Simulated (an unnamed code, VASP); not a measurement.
AlN in VASP and in the unnamed code

```xyz
4
Lattice="3.2104 0.0000 0.0000 -1.6052 2.7803 0.0000 0.0000 0.0000 5.3232" Properties=species:S:1:pos:R:3 pbc="T T T"
Al    1.6052    0.9268    2.6636
Al    0.0000    1.8535    0.0020
N     1.6052    0.9268    4.6558
N     0.0000    1.8535    1.9942
```

Alike in both runs: task relaxation of cell and atoms; functional PBE; k mesh 6 × 6 × 4; occupations gaussian, width 0.1 eV; no spin polarisation.

```csv
,VASP,unnamed code
version,VASP 6.6.1,unnamed code
potentials or method,"VASP PAW PBE potentials, release 64 (Al, N)","scalar-relativistic, plane waves, PAW"
plane-wave cutoff (eV),600,420
valence electrons in the cell,16,16
```

VASP gave:

| Item | Value |
| --- | --- |
| gap on the k mesh at the Fermi level, each at its own relaxed structure (eV) | 4.06 |
| relaxed volume (Å³/atom) | 10.62 |
| relaxed cell length with the largest relative difference (Å) | 5.015 |
| energy change over the relaxation (meV/atom) | -81 |

Estimate the unnamed code's values.

gap on the k mesh at the Fermi level, each at its own relaxed structure (eV): 4.02; relaxed volume (Å³/atom): 10.67; relaxed cell length with the largest relative difference (Å): 5.023; energy change over the relaxation (meV/atom): -78.

Time and hardware:

- unnamed code: 7 s of wall time on 1 thread of an Arm Neoverse V1, started by `dft run input.yaml --threads 1 --pin off --max-ram 2560MiB --backend cpu --events-out ev --progress --plain --runs-dir out`.

Each run was timed once on a shared host, so it is rough. The unnamed code's time covers its whole relaxation, of 5 steps. The unnamed code was a development build.
